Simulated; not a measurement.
Crystal: TaSe2.

```
Ta Se
1.0
     3.50985    0.00000    0.00000
    -1.75492    3.03962    0.00000
     0.00000    0.00000    6.59960
Ta Se
1 2
Direct
  0.00000 0.00000 0.00000
  0.33333 0.66667 0.24661
  0.66667 0.33333 0.75339
```

The cell is a database's computed one.

| Quantity | Value |
| --- | --- |
| Program | unnamed code |
| Task | single point |
| Functional | PBE |
| Potentials or basis | built-in PAW |
| Cutoff | 420 eV (not typed: the program's choice for these potentials) |
| k mesh | 9 × 9 × 4 |
| Occupations | fermi-dirac, width 0.05 eV |
| Spin | no spin polarisation |

On this cell: pressure 1.3 GPa; largest force 0.303 eV/Å; band gap on the k mesh none (metal or under the smearing width).

The same run follows on a disturbed copy (atoms moved at random, drawn with an rms of 0.05 Å):

```
Ta Se
1.0
     3.50985    0.00000    0.00000
    -1.75492    3.03962    0.00000
     0.00000    0.00000    6.59960
Ta Se
1 2
Direct
  0.98285 0.99040 0.99719
  0.32553 0.67852 0.24461
  0.66716 0.33483 0.75436
```

Q: What changes?

A: The energy (extrapolated to zero smearing) moves by +7.6 meV/atom; pressure 2.0 GPa; largest force 0.658 eV/Å; band gap on the k mesh none (metal or under the smearing width).

Forces on the atoms (eV/Å):
```
Ta   0.119  0.291  0.309
Se   0.105 -0.237  0.307
Se  -0.223 -0.054 -0.616
```

Stress tensor (GPa, compression positive):
```
 1.36 -0.47  1.18
-0.47  0.93 -0.67
 1.18 -0.67  3.77
```

Caveats: this functional lacks dispersion, which binds the layers, so the pressure and a relaxed spacing across them are unreliable (some runs).

Of two timed runs behind this (PBE single point; inputs of 3 atoms), the shorter took 4 s of wall time and the longer 19 s, on one thread of Intel Xeon at 2.3 GHz. Launch command: `dft run input.yaml --threads 1 --pin off --max-ram 3584MiB --backend cpu --events-out ev --progress --plain --runs-dir out`. The hosts were shared, and the program was a development build.
